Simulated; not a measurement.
**Convergence of NbAs2 with the k-point mesh**

All numbers below come from DFT PBE, scalar-relativistic, plane waves, PAW.

```
CELL_PARAMETERS angstrom
4.62007 -1.68748 0.02230
4.63793 1.73689 0.04094
-3.74583 0.01717 6.72610
ATOMIC_POSITIONS crystal
Nb 0.82867 0.83082 0.30066
Nb 0.15412 0.11459 0.67106
As 0.07794 0.22207 0.03517
As 0.82057 0.89548 0.96386
As 0.58325 0.57091 0.36769
As 0.42535 0.38182 0.63751
```

- plane-wave cutoff: 420 eV
- occupation rule: Gaussian smearing, 0.1 eV
- spin treatment: unpolarised

The atoms are held and the k-point mesh is swept. Energies are extrapolated to zero smearing and count from the reference run, 10×10×4. The cell was strained and its atoms displaced at random, so that forces don't vanish. The meshes are Γ-centred. Pressure is positive in compression.

Times are rough; the reference took 2.8 min on 1 thread of Intel(R) Xeon(R) Processor @ 2.50GHz (Skylake/Cascade Lake) (shared host), peak memory 0.96 GiB.

| mesh | ΔE (meV/atom) | P (GPa) | largest change of a force component (eV/Å) | irreducible points | wall time (s) |
| --- | --- | --- | --- | --- | --- |
| 1×1×1 | 975 | 11.06 | 2.884 | 1 | 3 |
| 2×2×1 | ? | ? | ? | ? | ? |
| 4×4×2 | 2.29 | 5.00 | 0.223 | 20 | 16 |
| 6×6×4 | 0.35 | 4.93 | 0.019 | 76 | 60 |
| 10×10×4 | 0.00 | 4.92 | 0.000 | 204 | 170 |

Q: Fill in the withheld rows.

A: The withheld rows:

```json
{"mesh": "2×2×1", "ΔE (meV/atom)": "12.1", "P (GPa)": "3.62", "largest change of a force component (eV/Å)": "1.068", "irreducible points": "4", "wall time (s)": "4.1"}
```

8 further runs of this set didn't finish or converge.